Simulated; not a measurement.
## BN: energy above lowest point and pressure as volume scale varies

Free energy against uniform scaling of the volume at fixed shape and fractions; periodic cell, basis, potentials, k mesh and filling as listed. The results are calculated, by an electronic-structure code.

The cell before it is scaled or strained (space group P1, No. 1):
```
CELL_PARAMETERS angstrom
2.50800 0.00000 0.00000
-1.24670 2.17620 0.00000
-0.63070 -1.08810 3.02250
ATOMIC_POSITIONS crystal
B 0.97964 0.98350 0.00181
N 0.66851 0.33238 0.98500
```

Settings of every row: functional PBEsol; dispersion none; potentials PAW; wave cutoff 500 eV; density cutoff 2000 eV; k mesh 10x10x6; k shift 0x0x0; occupations fermi dirac; smearing width 0.01 eV; spin none.

Limits: a layered crystal: even scaling strains the bonds within the layers, so this curve is stiffer than the crystal under pressure; the cell comes from a prototype or a list of computed structures and needn't be the stable phase.

| row | volume scale | V (Å³/atom) | energy above lowest point (meV/atom) | pressure (GPa) |
| --- | --- | --- | --- | --- |
| 1 | 0.88 | 7.258 | 131.2 | 44.83 |
| 2 | 0.92 | 7.588 | ? | ? |
| 3 | 0.96 | 7.918 | 15.2 | 13.46 |
| 4 | 1 | 8.248 | 0 | 1.62 |
| 5 | 1.04 | 8.578 | 7.1 | -8.25 |
| 6 | 1.08 | 8.908 | 32.9 | -16.48 |
| 7 | 1.12 | 9.238 | 74.1 | -23.35 |

Question: what energy above lowest point and pressure should row 2 give?

Worked fit of energy above lowest point. Take u = (V_r/V)^(2/3) − 1 with V_r = 8.413 Å³ an atom, which is twice the finite (Eulerian) strain; such expansions in the strain, on which the Birch-Murnaghan equation of state is built, carry the rest volume and the bulk modulus. The shown rows have u = 0.10346, 0.04125, 0.01329, -0.01286, -0.0374, -0.06046. Least squares give energy above lowest point = 1.03 − 278.02 × u + 15193.1 × u² − 3335 × u³ meV/atom; a parabola predicts inner rows, each left out in turn, worse (root mean square 0.55 against 0.062 meV/atom). All shown rows lie on it to the printed digit. Its lowest point lies at u = 0.0092, or V = 8.299 Å³ an atom, and the curvature there gives the bulk modulus at fixed shape and fractions, B = (4/9)(1 + u)² E″(u)/V = 264 GPa. Letting shape and atoms relax would as a rule lower it, by much in layered, chain or molecular crystals. The withheld row has u = 0.07123, so the fit gives 1.03 − 278.02 × (0.07123) + 15193.1 × (0.07123)² − 3335 × (0.07123)³ = 57.1 meV/atom.

The calculation gave 57.1 meV/atom. The fit meets it to the printed digit.

Worked fit of pressure. Take u = (V_r/V)^(2/3) − 1 with V_r = 8.413 Å³ an atom, which is twice the finite (Eulerian) strain; such expansions in the strain, on which the Birch-Murnaghan equation of state is built, carry the rest volume and the bulk modulus. The shown rows have u = 0.10346, 0.04125, 0.01329, -0.01286, -0.0374, -0.06046. Least squares give pressure = −3.538 + 376.898 × u + 836.9 × u² + 375.7 × u³ GPa; a parabola predicts inner rows, each left out in turn, worse (root mean square 0.061 against 0.004 GPa). All shown rows lie on it to the printed digit. The pressure vanishes at u = 0.0092, or V = 8.298 Å³ an atom, and there the bulk modulus at fixed shape and fractions is B = −V dP/dV = (2/3)(1 + u) dP/du = 264 GPa. Letting shape and atoms relax would as a rule lower it, by much in layered, chain or molecular crystals. The withheld row has u = 0.07123, so the fit gives −3.538 + 376.898 × (0.07123) + 836.9 × (0.07123)² + 375.7 × (0.07123)³ = 27.69 GPa.

The calculation gave 27.69 GPa. The fit meets it to the printed digit.

Run times: 7 timed runs behind this (inputs of 2 atoms) needed 4.2 to 5.1 s of wall time each (median 4.5 s), on one thread of Arm Neoverse V2. The hosts were shared with other jobs. The program was a development build.
